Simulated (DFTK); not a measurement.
# CsAu (Pm-3m) in DFTK: equation of state

Aim: energy against volume of CsAu in PBEsol, for its equilibrium volume and stiffness.

All numbers are computed with DFTK 0.8.2; they aren't measurements. Logs are shortened: lines on timing, memory, paths and dates and some standing lists are left out, and cuts for length are marked.

**1. The structure**

The structure is cubic, space group Pm-3m (No. 221). Conventional cell: a = 4.258 Å, b = 4.258 Å, c = 4.258 Å, α = 90.00°, β = 90.00°, γ = 90.00°. Au (site symmetry m-3m) is surrounded by 8 Cs at 3.69 Å. Cs (site symmetry m-3m) has 8 Au at 3.69 Å as nearest neighbours.

**2. Equation of state, PBEsol**

run.jl reads:

```julia
using DFTK
using PseudoPotentialData
using Unitful, UnitfulAtomic
using LinearAlgebra, Printf
include("save.jl")
disable_threading()

# lattice vectors are the columns
lattice = austrip(1u"Å") * [         4.258            0.0            0.0;
                      0.0          4.258            0.0;
                      0.0            0.0          4.258]
symbols   = [:Au, :Cs]
positions = [[0.0, 0.0, 0.0],
             [0.5, 0.5, 0.5]]
pseudopotentials = PseudoFamily("dojo.nc.sr.pbesol.v0_4_1.standard.upf")
elements = Dict(s => ElementPsp(s, pseudopotentials) for s in unique(symbols))
atoms    = [elements[s] for s in symbols]

build_model(lattice, positions; symmetries=true) =
    model_DFT(lattice, atoms, positions;
              functionals=PBEsol(),
              temperature=austrip(0.05u"eV"),
              smearing=Smearing.FermiDirac(),
              symmetries)
Ecut  = 38.0  # hartree
kgrid = [6, 6, 6]
tol   = 1e-6
to_GPa = ustrip(uconvert(u"GPa", 1u"hartree/bohr^3"))

results["points"] = []
for scale in [0.94, 0.96, 0.98, 1.0, 1.02, 1.04, 1.06]
    println("\n=== scale = ", scale)
    model = build_model(cbrt(scale) * lattice, positions)
    basis = PlaneWaveBasis(model; Ecut, kgrid)
    t0 = time()
    scfres = self_consistent_field(basis;
                                   tol,
                                   nbandsalg=AdaptiveBands(model; n_bands_converge=19))
    seconds = time() - t0
    @printf "SCF: %d iterations, %.1f s\n" scfres.n_iter seconds
    forces = compute_forces_cart(scfres)
    stress = compute_stresses_cart(scfres)
    @printf "V = %.5f Å^3  F = %.8f Ha  max force = %.5f eV/Å  p = %.4f GPa\n" ustrip(auconvert(u"Å^3", model.unit_cell_volume)) scfres.energies.total ustrip(auconvert(u"eV/Å", maximum(norm, forces))) (-tr(stress) / 3 * to_GPa)
    push!(results["points"], save_scf!(scfres; forces, stress, d=Dict{String,Any}("seconds" => seconds, "n_matvec" => get(scfres, :n_matvec, 0))))
end

# third-order Birch-Murnaghan fit in x = V^(-2/3)
V = [0.94, 0.96, 0.98, 1.0, 1.02, 1.04, 1.06] * abs(det(lattice))
E = [p["total"] for p in results["points"]]
x = V .^ (-2 / 3)
c = [x .^ 0 x x .^ 2 x .^ 3] \ E
Δ = c[3]^2 - 3c[2] * c[4]
if Δ > 0
    x0 = (-c[3] + sqrt(Δ)) / 3c[4]
    B0 = 4 / 9 * x0^(7 / 2) * (2c[3] + 6c[4] * x0)
    @printf "V0 = %.4f Å^3  B0 = %.2f GPa\n" ustrip(auconvert(u"Å^3", x0^(-3 / 2))) B0 * to_GPa
end
```

Potentials or basis: dojo.nc.sr.pbesol.v0_4_1.standard.upf (PBEsol).

Command:

```
julia --threads=1 run.jl  # save.jl only writes the numbers to a file and isn't shown; printed stress counts tension as positive; times include loading and compiling
```

The program printed:

```text
=== scale = 0.94
n     Energy            log10(ΔE)   log10(Δρ)   Diag   Δtime
---   ---------------   ---------   ---------   ----   ------
  1   -170.6813972384                   -0.59    8.1    9.04s
  2   -170.7610361183       -1.10       -0.80    1.9    3.79s
  3   -170.8013710114       -1.39       -1.25    3.5    5.40s
  4   -170.8055821903       -2.38       -2.20    2.0    3.68s
  5   -170.8056247920       -4.37       -2.63    3.2    4.21s
  6   -170.8056308490       -5.22       -2.72    2.9    4.20s
  7   -170.8056336448       -5.55       -2.96    1.8    2.81s
  8   -170.8056353102       -5.78       -3.61    1.9    3.54s
  9   -170.8056354957       -6.73       -4.17    3.6    5.31s
 10   -170.8056355047       -8.05       -5.01    2.5    3.86s
[... 71 further cycles ...]
  4   -170.8036468127       -2.24       -1.89    2.0    3.79s
  5   -170.8038263091       -3.75       -2.61    2.0    3.86s
  6   -170.8038283192       -5.70       -2.62    3.9    5.82s
  7   -170.8038349115       -5.18       -2.99    1.7    3.69s
  8   -170.8038363937       -5.83       -3.60    2.0    3.88s
  9   -170.8038364613       -7.17       -3.98    3.2    4.72s
 10   -170.8038364783       -7.77       -4.76    2.4    4.10s
 11   -170.8038364795       -8.93       -5.40    4.3    5.59s
 12   -170.8038364795      -10.54       -5.75    3.0    4.92s
 13   -170.8038364795      -11.46       -6.24    2.2    4.21s
SCF: 13 iterations, 63.2 s
V = 81.83194 Å^3  F = -170.80383648 Ha  max force = 0.00000 eV/Å  p = -1.3911 GPa
V0 = 71.8792 Å^3  B0 = 14.99 GPa
```

Run time: 12 min. Hardware: 1 thread of Intel Xeon 6975P-C (Granite Rapids), shared host; peak memory 2 GiB.

What came out:

```
Equilibrium volume : 35.94 Å³/atom (rough: see the caveat)
Bulk modulus       : 15.0 GPa (rough)
```

Energy against volume, from the lowest point:
| volume (Å³/atom) | energy (meV/atom) |
| --- | --- |
| 36.284 | 0.00 |
| 37.056 | 1.37 |
| 37.828 | 4.02 |
| 38.600 | 7.79 |
| 39.372 | 12.54 |
| 40.144 | 18.14 |
| 40.916 | 24.48 |

Caveat: the minimum lies near or beyond the end of the volumes run. The run has no spin-orbit coupling, so splittings on Au, Cs are missing.

**3. Single point, PBEsol, 36.28 Å³/atom (volume scaled by 0.94)**

run.jl is that of step 2.

Potentials or basis: dojo.nc.sr.pbesol.v0_4_1.standard.upf (PBEsol).

Command:

```
julia --threads=1 run.jl  # one pass of the loop, scale = 0.94; save.jl only writes the numbers to a file and isn't shown; printed stress counts tension as positive; times include loading and compiling
```

Wall time 59 s (1 thread of Intel Xeon 6975P-C (Granite Rapids), shared host).

It converged, with:

| Item | Value |
| --- | --- |
| Free energy | -4647.8581 eV |
| Pressure | -0.1 GPa |
| Band gap on the k mesh | 0.81 eV, indirect (least direct gap 1.36 eV) |

Caveat: the minimum lies near or beyond the end of the volumes run; spin-orbit coupling is left out, which moves the levels of the heavy elements.

**4. Single point, PBEsol, 37.06 Å³/atom (volume scaled by 0.96)**

run.jl is that of step 3.

Command:

```
julia --threads=1 run.jl  # one pass of the loop, scale = 0.96; save.jl only writes the numbers to a file and isn't shown; printed stress counts tension as positive; times include loading and compiling
```

Wall time 66 s (1 thread of Intel Xeon 6975P-C (Granite Rapids), shared host).

The run converged. Its results:

```
Free energy            : -4647.8554 eV
Pressure               : -0.4 GPa
Band gap on the k mesh : 0.84 eV, indirect (least direct gap 1.42 eV)
```

Caveat: the minimum lies near or beyond the end of the volumes run; spin-orbit coupling is left out, which moves the levels of the heavy elements.

**5. Single point, PBEsol, 37.83 Å³/atom (volume scaled by 0.98)**

run.jl is that of step 4.

Command:

```
julia --threads=1 run.jl  # one pass of the loop, scale = 0.98; save.jl only writes the numbers to a file and isn't shown; printed stress counts tension as positive; times include loading and compiling
```

Run time: 59 s. Hardware: 1 thread of Intel Xeon 6975P-C (Granite Rapids), shared host.

Results (log left out):

* Free energy: -4647.8501 eV
* Pressure: -0.7 GPa
* Band gap on the k mesh: 0.87 eV, indirect (least direct gap 1.48 eV)

Caveat: the minimum lies near or beyond the end of the volumes run; spin-orbit coupling is left out, which moves the levels of the heavy elements.

**6. Single point, PBEsol, 38.60 Å³/atom**

run.jl is that of step 5.

Potentials or basis: dojo.nc.sr.pbesol.v0_4_1.standard.upf (PBEsol).

Command:

```
julia --threads=1 run.jl  # one pass of the loop, scale = 1.0; save.jl only writes the numbers to a file and isn't shown; printed stress counts tension as positive; times include loading and compiling
```

It took 61 s on 1 thread of Intel Xeon 6975P-C (Granite Rapids), shared host.

The run converged. Its results:

```
Free energy            : -4647.8425 eV
Pressure               : -0.9 GPa
Band gap on the k mesh : 0.90 eV, indirect (least direct gap 1.54 eV)
```

Caveat: the minimum lies near or beyond the end of the volumes run; spin-orbit coupling is left out, which moves the levels of the heavy elements.

**7. Single point, PBEsol, 39.37 Å³/atom (volume scaled by 1.02)**

run.jl is that of step 6.

Command:

```
julia --threads=1 run.jl  # one pass of the loop, scale = 1.02; save.jl only writes the numbers to a file and isn't shown; printed stress counts tension as positive; times include loading and compiling
```

Run time: 61 s. Hardware: 1 thread of Intel Xeon 6975P-C (Granite Rapids), shared host.

The run converged. Its results:

| Quantity | Value |
| --- | --- |
| Free energy | -4647.8330 eV |
| Pressure | -1.1 GPa |
| Band gap on the k mesh | 0.93 eV, indirect (least direct gap 1.59 eV) |

Caveat: the minimum lies near or beyond the end of the volumes run; spin-orbit coupling is left out, which moves the levels of the heavy elements.

**8. Single point, PBEsol, 40.14 Å³/atom (volume scaled by 1.04)**

run.jl is that of step 7.

Command:

```
julia --threads=1 run.jl  # one pass of the loop, scale = 1.04; save.jl only writes the numbers to a file and isn't shown; printed stress counts tension as positive; times include loading and compiling
```

Run time: 61 s. Hardware: 1 thread of Intel Xeon 6975P-C (Granite Rapids), shared host.

Results (log left out):

```yaml
Free_energy: -4647.8218 eV
Pressure: -1.2 GPa
Band_gap_on_the_k_mesh: 0.96 eV, indirect (least direct gap 1.64 eV)
```

Caveat: the minimum lies near or beyond the end of the volumes run; spin-orbit coupling is left out, which moves the levels of the heavy elements.

**9. Single point, PBEsol, 40.92 Å³/atom (volume scaled by 1.06)**

run.jl is that of step 8.

Potentials or basis: dojo.nc.sr.pbesol.v0_4_1.standard.upf (PBEsol).

Command:

```
julia --threads=1 run.jl  # one pass of the loop, scale = 1.06; save.jl only writes the numbers to a file and isn't shown; printed stress counts tension as positive; times include loading and compiling
```

Wall time 63 s (1 thread of Intel Xeon 6975P-C (Granite Rapids), shared host).

Results (log left out):

| Item | Value |
| --- | --- |
| Free energy | -4647.8092 eV |
| Pressure | -1.4 GPa |
| Band gap on the k mesh | 0.98 eV, indirect (least direct gap 1.69 eV) |

Caveat: the minimum lies near or beyond the end of the volumes run; spin-orbit coupling is left out, which moves the levels of the heavy elements.
